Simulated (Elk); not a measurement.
# ZnS (F-43m) in Elk: a series of runs

One crystal, ZnS, is run at these levels: BLYP; tasks: band structure, equation of state.

Program: Elk 11.2.3 (patched build). These are calculated values, not measurements. Logs are shortened: lines on timing, memory, paths and dates and some standing lists are left out, and cuts for length are marked.

**The experiment to reproduce.**

“Electronic, vibrational, and thermodynamic properties of ZnS (zincblende and rocksalt structure)”, 2009, arxiv:0911.5022 quotes, for a bulk crystal of ZnS at 19 K: band gap 3.85 eV (direct).

The runs below are set against these values where they give the same quantity.

## 1. The crystal as given

The structure is cubic, space group F-43m (No. 216). Conventional cell: a = 5.404 Å, b = 5.404 Å, c = 5.404 Å, α = 90.00°, β = 90.00°, γ = 90.00°. Zn (site symmetry -43m) is surrounded by 4 S at 2.34 Å. Around S (site symmetry -43m) lie 4 Zn at 2.34 Å.

## 2. Band structure, BLYP

Input file elk.in:

```
tasks
  0
  21

xctype
  100 106 131

rgkmax
  8.0

gmaxvr
  14.0

lmaxapw
  9

lmaxo
  8

nrmtscf
  1.5

nempty
  8

epspot
  1e-06

epsengy
  1e-05

maxscl
  120

stype
  3

swidth
  0.001837466

tforce
  .true.

plot1d
  10 80
  0.0 0.0 0.0
  0.5 0.0 0.5
  0.5 0.25 0.75
  0.375 0.375 0.75
  0.0 0.0 0.0
  0.5 0.5 0.5
  0.625 0.25 0.625
  0.5 0.25 0.75
  0.5 0.5 0.5
  0.375 0.375 0.75

sppath
  './'

avec
  0.00000000000 5.10603998874 5.10603998874
  5.10603998874 0.00000000000 5.10603998874
  5.10603998874 5.10603998874 0.00000000000

atoms
  2
  'Zn.in'
  1
  0.7500000000 0.7500000000 0.7500000000   0.000 0.000 0.000
  'S.in'
  1
  0.0000000000 0.0000000000 0.0000000000   0.000 0.000 0.000

ngridk
  9 9 9
```

Input file Zn.in:

```
 'Zn'                                       : spsymb
 'zinc'                                     : spname
  -30.0000                                  : spzn
   119233.3130                              : spmass
  0.365148E-06    2.2000    37.9880    500    : rminsp, rmt, rmaxsp, nrmt
  10                                        : nstsp
   1   0   1   2.00000  T                   : nsp, lsp, ksp, occsp, spcore
   2   0   1   2.00000  T
   2   1   1   2.00000  T
   2   1   2   4.00000  T
   3   0   1   2.00000  T
   3   1   1   2.00000  F
   3   1   2   4.00000  F
   3   2   2   4.00000  F
   3   2   3   6.00000  F
   4   0   1   2.00000  F
   1                                        : apword
    0.1500   0  F                           : apwe0, apwdm, apwve
   0                                        : nlx
   5                                        : nlorb
   0   2                                    : lorbl, lorbord
    0.1500   0  F                           : lorbe0, lorbdm, lorbve
    0.1500   1  F
   1   2                                    : lorbl, lorbord
    0.1500   0  F                           : lorbe0, lorbdm, lorbve
    0.1500   1  F
   2   2                                    : lorbl, lorbord
    0.1500   0  F                           : lorbe0, lorbdm, lorbve
    0.1500   1  F
   1   2                                    : lorbl, lorbord
    0.1500   0  F                           : lorbe0, lorbdm, lorbve
   -3.0221   0  T
   2   2                                    : lorbl, lorbord
    0.1500   0  F                           : lorbe0, lorbdm, lorbve
   -0.3778   0  T
```

Input file S.in:

```
 'S'                                        : spsymb
 'sulphur'                                  : spname
  -16.0000                                  : spzn
   58450.91931                              : spmass
  0.500000E-06    2.0200    35.5775    400    : rminsp, rmt, rmaxsp, nrmt
   7                                        : nstsp
   1   0   1   2.00000  T                   : nsp, lsp, ksp, occsp, spcore
   2   0   1   2.00000  T
   2   1   1   2.00000  T
   2   1   2   4.00000  T
   3   0   1   2.00000  F
   3   1   1   2.00000  F
   3   1   2   2.00000  F
   1                                        : apword
    0.1500   0  F                           : apwe0, apwdm, apwve
   0                                        : nlx
  4    : nlorb
   0   2                                    : lorbl, lorbord
    0.1500   0  F                           : lorbe0, lorbdm, lorbve
    0.1500   1  F
   1   2                                    : lorbl, lorbord
    0.1500   0  F                           : lorbe0, lorbdm, lorbve
    0.1500   1  F
   0   2                                    : lorbl, lorbord
    0.1500   0  F                           : lorbe0, lorbdm, lorbve
   -0.6346   0  T
   2   2
    0.3000   0  F
    0.3000   1  F
```

Potentials or basis: APW+lo.

Launch:

```sh
OMP_NUM_THREADS=2 elk
```

INFO.OUT:

```text
┌─────────────────────────┐
│ Elk code version 11.2.3 │
└─────────────────────────┘

All units are atomic (Hartree, Bohr, etc.)

┌─────────────────────────────────────────────────┐
│ Ground-state run starting from atomic densities │
└─────────────────────────────────────────────────┘

Lattice vectors :
   0.000000000       5.106039989       5.106039989
   5.106039989       0.000000000       5.106039989
   5.106039989       5.106039989       0.000000000

Reciprocal lattice vectors :
 -0.6152698883      0.6152698883      0.6152698883
  0.6152698883     -0.6152698883      0.6152698883
  0.6152698883      0.6152698883     -0.6152698883

Unit cell volume      :    266.2457174
Brillouin zone volume :   0.9316589797

Muffin-tin inner radius fraction :   0.1000000000E-01

Nuclei treated as point charges

Species : 1 (Zn)
 parameters loaded from : Zn.in
 name : zinc
 nuclear charge    :   -30.00000000
 electronic charge :    30.00000000
 atomic mass :    119233.3130
 muffin-tin radius :    2.200000000
 number of radial points in muffin-tin :    749
 inner part over the whole radius :   0.9801724905E-02
 number on inner part of muffin-tin    :    533
 approximate nuclear radius :   0.7484757725E-04
 number of mesh points to nuclear radius :    269
 atomic positions (lattice), magnetic fields (Cartesian) :
  1 :   0.00000000  0.00000000  0.00000000    0.00000000  0.00000000  0.00000000

Species : 2 (S)
 parameters loaded from : S.in
 name : sulphur
 nuclear charge    :   -16.00000000
 electronic charge :    16.00000000
 atomic mass :    58450.91931
 muffin-tin radius :    2.020000000
 number of radial points in muffin-tin :    597
 inner part over the whole radius :   0.9933954766E-02
 number on inner part of muffin-tin    :    421
 approximate nuclear radius :   0.6195814986E-04
 number of mesh points to nuclear radius :    200
 atomic positions (lattice), magnetic fields (Cartesian) :
  1 :   0.25000000  0.25000000  0.25000000    0.00000000  0.00000000  0.00000000

Total number of atoms per unit cell :    2
Total muffin-tin volume :    79.12795599
 ratio of muffin-tin to unit cell volume :   0.2971989813

Spin treatment :
 spin-unpolarised

Number of Bravais lattice symmetries :   48
Number of crystal symmetries         :   24
Crystal has no inversion symmetry
[... 92 lines left out ...]
 muffin-tins (core leakage)
  species : 1 (Zn)
   atom 1                    :    28.39306282     (  0.2770314993E-03)
  species : 2 (S)
   atom 1                    :    14.23835136     (  0.2276216535E-03)
 total in muffin-tins        :    42.63141418
 total calculated charge     :    45.99956045
 total charge                :    46.00000000
 error                       :   0.4395518936E-03

┌─────────────────┐
│ Loop number : 2 │
└─────────────────┘

Energies :
 Fermi                       :     0.66580507457823E-01
 sum of occupied eigenvalues :     -1257.1550350077
 electron kinetic            :      2226.7155929385
 core electron kinetic       :      2002.1926516710
 Coulomb                     :     -4328.1149532029
 Coulomb potential           :     -3359.2130529830
 nuclear-nuclear             :     -297.19504267815
 electron-nuclear            :     -4708.8794993672
 Madelung                    :     -2648.5084267114
 xc potential                :     -124.65757496311
 exchange                    :     -95.669942818413
 correlation                 :     -2.1311031532155
 electron entropic           :    -0.38475271529364E-11
 total energy                :     -2199.2004062360
[... 9 lines left out ...]
Charges :
 core                        :    22.00000000
 valence                     :    24.00000000
 interstitial                :    3.368682106
 muffin-tins (core leakage)
  species : 1 (Zn)
   atom 1                    :    28.39742718     (  0.2766810171E-03)
  species : 2 (S)
   atom 1                    :    14.23389072     (  0.2277837266E-03)
 total in muffin-tins        :    42.63131789
 total calculated charge     :    45.99956071
 total charge                :    46.00000000
 error                       :   0.4392859254E-03

RMS change in Kohn-Sham potential (target) :    227.6077308     (  0.1000000000E-05)
Absolute change in total energy (target)   :    2.889362257     (  0.1000000000E-04)

[... 15 loops left out; their totals and residuals stand in TOTENERGY.OUT and RMSDVS.OUT ...]

┌──────────────────┐
│ Loop number : 18 │
└──────────────────┘

Energies :
 Fermi                       :     0.18304754407646
 sum of occupied eigenvalues :     -1252.9967147747
 electron kinetic            :      2230.8392163209
 core electron kinetic       :      2003.4801829029
 Coulomb                     :     -4328.8427631328
 Coulomb potential           :     -3357.1871870639
 nuclear-nuclear             :     -297.19504267815
 electron-nuclear            :     -4712.2307011372
 Madelung                    :     -2650.2491696009
 xc potential                :     -126.64874403176
 exchange                    :     -95.753221237271
 correlation                 :     -2.1327321564310
 electron entropic           :    -0.38584864096931E-11
 total energy                :     -2195.8895002056
[... 9 lines left out ...]
Charges :
 core                        :    22.00000000
 valence                     :    24.00000000
 interstitial                :    3.390132551
 muffin-tins (core leakage)
  species : 1 (Zn)
   atom 1                    :    28.56994116     (  0.2678227155E-03)
  species : 2 (S)
   atom 1                    :    14.03992629     (  0.2328516500E-03)
 total in muffin-tins        :    42.60986745
 total calculated charge     :    45.99957298
 total charge                :    46.00000000
 error                       :   0.4270200190E-03

RMS change in Kohn-Sham potential (target) :   0.5738594370E-06 (  0.1000000000E-05)
Absolute change in total energy (target)   :   0.2726935691E-05 (  0.1000000000E-04)

Convergence targets achieved

┌──────────────────┐
│ Loop number : 19 │
└──────────────────┘

Energies :
 Fermi                       :     0.18304754799238
 sum of occupied eigenvalues :     -1252.9967145639
 electron kinetic            :      2230.8392162813
 core electron kinetic       :      2003.4801828847
 Coulomb                     :     -4328.8427631051
 Coulomb potential           :     -3357.1871871040
 nuclear-nuclear             :     -297.19504267815
 electron-nuclear            :     -4712.2307010323
 Madelung                    :     -2650.2491695531
 xc potential                :     -126.64874374124
 exchange                    :     -95.753221233087
 correlation                 :     -2.1327321563792
 electron entropic           :    -0.38584860353133E-11
 total energy                :     -2195.8895002133
[... 9 lines left out ...]
Charges :
 core                        :    22.00000000
 valence                     :    24.00000000
 interstitial                :    3.390132550
 muffin-tins (core leakage)
  species : 1 (Zn)
   atom 1                    :    28.56994116     (  0.2678227165E-03)
  species : 2 (S)
   atom 1                    :    14.03992629     (  0.2328516479E-03)
 total in muffin-tins        :    42.60986745
 total calculated charge     :    45.99957298
 total charge                :    46.00000000
 error                       :   0.4270200142E-03

┌──────────────────────────────┐
│ Self-consistent loop stopped │
└──────────────────────────────┘

Warning : core states of species 1 leak from the muffin-tin :   0.2678227165E-03

Warning : core states of species 2 leak from the muffin-tin :   0.2328516479E-03

Wrote STATE.OUT

Warning : forces can be off the total's slope at a low rgkmax or by a GGA

Forces :
 species :    1 (Zn)
  atom :    1
   Hellmann-Feynman          :    -0.00000000   -0.00000000   -0.00000000
   IBS                       :     0.00000000    0.00000000    0.00000000
   total force               :    -0.00000000   -0.00000000   -0.00000000
   total magnitude           :     0.00000000
 species :    2 (S)
  atom :    1
   Hellmann-Feynman          :    -0.00000000    0.00000000   -0.00000000
   IBS                       :     0.00000000   -0.00000000    0.00000000
   total force               :     0.00000000    0.00000000    0.00000000
   total magnitude           :     0.00000000
```

Run time: 37 s. Hardware: 2 threads of Arm Neoverse V1, shared host; peak memory 0.1 GiB.

What came out:

| Property | Result |
| --- | --- |
| Free energy | -59753.1973 eV |
| Band gap on the k mesh | 2.09 eV, direct |
| Band gap along the path | 2.09 eV, direct |

Levels at the corners of the path, in eV from the valence-band top:
```csv
point,band 10,band 11,band 12,band 13,band 14,band 15
Γ,0.00,0.00,0.00,2.09,6.42,6.42
X,-4.58,-2.18,-2.18,3.56,4.10,11.01
W,-4.59,-2.69,-2.67,5.84,5.96,7.91
K,-4.62,-3.05,-1.78,4.22,5.99,9.46
Γ,0.00,0.00,0.00,2.09,6.42,6.42
L,-5.24,-0.86,-0.86,3.30,6.97,6.97
U,-4.62,-3.05,-1.78,4.22,5.99,9.46
W,-4.59,-2.69,-2.67,5.84,5.96,7.91
L,-5.24,-0.86,-0.86,3.30,6.97,6.97
K,-4.62,-3.05,-1.78,4.22,5.99,9.46
```

Caveat: some core charge leaks from the spheres.

## 3. Equation of state, BLYP, 18.54 Å³/atom (volume scaled by 0.94)

Input file elk.in:

```
tasks
  0

xctype
  100 106 131

rgkmax
  10.0

gmaxvr
  20.0

lmaxapw
  10

lmaxo
  8

nrmtscf
  1.5

nxlo
  2

lorbcnd
  .true.

nempty
  8

epspot
  1e-06

epsengy
  1e-05

maxscl
  120

stype
  3

swidth
  0.001837466

tforce
  .true.

sppath
  './'

avec
  0.00000000000 5.00180584342 5.00180584342
  5.00180584342 0.00000000000 5.00180584342
  5.00180584342 5.00180584342 0.00000000000

atoms
  2
  'Zn.in'
  1
  0.7500000000 0.7500000000 0.7500000000   0.000 0.000 0.000
  'S.in'
  1
  0.0000000000 0.0000000000 0.0000000000   0.000 0.000 0.000

ngridk
  9 9 9
```

Zn.in, as its differences from that of step 2:

```diff
@@ -4,3 +4,3 @@
    119233.3130                              : spmass
-  0.365148E-06    2.2000    37.9880    500    : rminsp, rmt, rmaxsp, nrmt
+  0.365148E-06    2.1600    37.9880    500    : rminsp, rmt, rmaxsp, nrmt
   10                                        : nstsp
```

S.in, as its differences from that of step 2:

```diff
@@ -4,3 +4,3 @@
    58450.91931                              : spmass
-  0.500000E-06    2.0200    35.5775    400    : rminsp, rmt, rmaxsp, nrmt
+  0.500000E-06    1.9800    35.5775    400    : rminsp, rmt, rmaxsp, nrmt
    7                                        : nstsp
```

Potentials or basis: APW+lo converged.

Launch:

```sh
OMP_NUM_THREADS=2 elk
```

Wall time 3.8 min (2 threads of Arm Neoverse V1, shared host); peak memory 0.21 GiB.

It converged, with:

| Item | Value |
| --- | --- |
| Free energy | -59753.1280 eV |
| Band gap on the k mesh | 2.38 eV, direct |

Caveat: some core charge leaks from the spheres.

## 4. Equation of state, BLYP, 18.94 Å³/atom (volume scaled by 0.96)

elk.in, as its differences from that of step 3:

```diff
@@ -52,5 +52,5 @@
 avec
-  0.00000000000 5.00180584342 5.00180584342
-  5.00180584342 0.00000000000 5.00180584342
-  5.00180584342 5.00180584342 0.00000000000
+  0.00000000000 5.03703098883 5.03703098883
+  5.03703098883 0.00000000000 5.03703098883
+  5.03703098883 5.03703098883 0.00000000000
```

Zn.in is that of step 3.

S.in is that of step 3.

Launch:

```sh
OMP_NUM_THREADS=2 elk
```

It took 4 min on 2 threads of Arm Neoverse V1, shared host; peak memory 0.21 GiB.

The run converged. Its results:

```yaml
Free_energy: -59753.1784 eV
Band_gap_on_the_k_mesh: 2.28 eV, direct
```

Caveat: some core charge leaks from the spheres.

## 5. Equation of state, BLYP, 19.33 Å³/atom (volume scaled by 0.98)

elk.in, as its differences from that of step 4:

```diff
@@ -52,5 +52,5 @@
 avec
-  0.00000000000 5.03703098883 5.03703098883
-  5.03703098883 0.00000000000 5.03703098883
-  5.03703098883 5.03703098883 0.00000000000
+  0.00000000000 5.07177023141 5.07177023141
+  5.07177023141 0.00000000000 5.07177023141
+  5.07177023141 5.07177023141 0.00000000000
```

Zn.in is that of step 4.

S.in is that of step 4.

Launch:

```sh
OMP_NUM_THREADS=2 elk
```

Wall time 4.1 min (2 threads of Arm Neoverse V1, shared host); peak memory 0.22 GiB.

The run converged. Its results:

```
Free energy            : -59753.2187 eV
Band gap on the k mesh : 2.19 eV, direct
```

Caveat: some core charge leaks from the spheres.

## 6. Equation of state, BLYP, 19.73 Å³/atom

elk.in, as its differences from that of step 5:

```diff
@@ -52,5 +52,5 @@
 avec
-  0.00000000000 5.07177023141 5.07177023141
-  5.07177023141 0.00000000000 5.07177023141
-  5.07177023141 5.07177023141 0.00000000000
+  0.00000000000 5.10603998874 5.10603998874
+  5.10603998874 0.00000000000 5.10603998874
+  5.10603998874 5.10603998874 0.00000000000
```

Zn.in is that of step 5.

S.in is that of step 5.

Potentials or basis: APW+lo converged.

Launch:

```sh
OMP_NUM_THREADS=2 elk
```

Run time: 4.2 min. Hardware: 2 threads of Arm Neoverse V1, shared host; peak memory 0.22 GiB.

The run converged. Its results:

```
Free energy            : -59753.2498 eV
Band gap on the k mesh : 2.09 eV, direct
```

Caveat: some core charge leaks from the spheres.

## 7. Equation of state, BLYP, 20.12 Å³/atom (volume scaled by 1.02)

elk.in, as its differences from that of step 6:

```diff
@@ -52,5 +52,5 @@
 avec
-  0.00000000000 5.10603998874 5.10603998874
-  5.10603998874 0.00000000000 5.10603998874
-  5.10603998874 5.10603998874 0.00000000000
+  0.00000000000 5.13985580853 5.13985580853
+  5.13985580853 0.00000000000 5.13985580853
+  5.13985580853 5.13985580853 0.00000000000
```

Zn.in is that of step 6.

S.in is that of step 6.

Launch:

```sh
OMP_NUM_THREADS=2 elk
```

It took 4.3 min on 2 threads of Arm Neoverse V1, shared host; peak memory 0.22 GiB.

It converged, with:

| Item | Value |
| --- | --- |
| Free energy | -59753.2727 eV |
| Band gap on the k mesh | 2.00 eV, direct |

Caveat: some core charge leaks from the spheres.

## 8. Equation of state, BLYP, 20.52 Å³/atom (volume scaled by 1.04)

elk.in, as its differences from that of step 7:

```diff
@@ -52,5 +52,5 @@
 avec
-  0.00000000000 5.13985580853 5.13985580853
-  5.13985580853 0.00000000000 5.13985580853
-  5.13985580853 5.13985580853 0.00000000000
+  0.00000000000 5.17323243083 5.17323243083
+  5.17323243083 0.00000000000 5.17323243083
+  5.17323243083 5.17323243083 0.00000000000
```

Zn.in is that of step 7.

S.in is that of step 7.

Launch:

```sh
OMP_NUM_THREADS=2 elk
```

Wall time 4.5 min (2 threads of Arm Neoverse V1, shared host); peak memory 0.22 GiB.

It converged, with:

* Free energy: -59753.2881 eV
* Band gap on the k mesh: 1.91 eV, direct

Caveat: some core charge leaks from the spheres.

## 9. Equation of state, BLYP, 20.91 Å³/atom (volume scaled by 1.06)

elk.in, as its differences from that of step 8:

```diff
@@ -52,5 +52,5 @@
 avec
-  0.00000000000 5.17323243083 5.17323243083
-  5.17323243083 0.00000000000 5.17323243083
-  5.17323243083 5.17323243083 0.00000000000
+  0.00000000000 5.20618384435 5.20618384435
+  5.20618384435 0.00000000000 5.20618384435
+  5.20618384435 5.20618384435 0.00000000000
```

Zn.in is that of step 8.

S.in is that of step 8.

Potentials or basis: APW+lo converged.

Launch:

```sh
OMP_NUM_THREADS=2 elk
```

Run time: 4.4 min. Hardware: 2 threads of Arm Neoverse V1, shared host; peak memory 0.22 GiB.

The run converged. Its results:

- Free energy: -59753.2967 eV
- Band gap on the k mesh: 1.83 eV, direct

Caveat: some core charge leaks from the spheres.

## 10. Equation of state, BLYP

This step only gathers the single runs of the series.

Results:

```yaml
Equilibrium_volume: "21.28 Å³/atom (rough: see the caveat)"
Bulk_modulus: 61 GPa (rough)
```

Energy against volume, from the lowest point:
```
volume (Å³/atom)  energy (meV/atom)
          18.543              84.34
          18.938              59.10
          19.332              38.97
          19.727              23.41
          20.121              11.99
          20.516               4.29
          20.910               0.00
```

Caveat: the minimum lies near or beyond the end of the volumes run.

## 11. How close it comes

Step 2. Measured gap of ZnS: 3.85 eV (direct; 19 K; quoted in “Electronic, vibrational, and thermodynamic properties of ZnS (zincblende and rocksalt structure)”, 2009, arxiv:0911.5022). This calculation gives 2.09 eV (-1.76 eV). The value is that of BLYP, without temperature or zero-point motion. Semilocal functionals fall short of measured gaps as a rule.
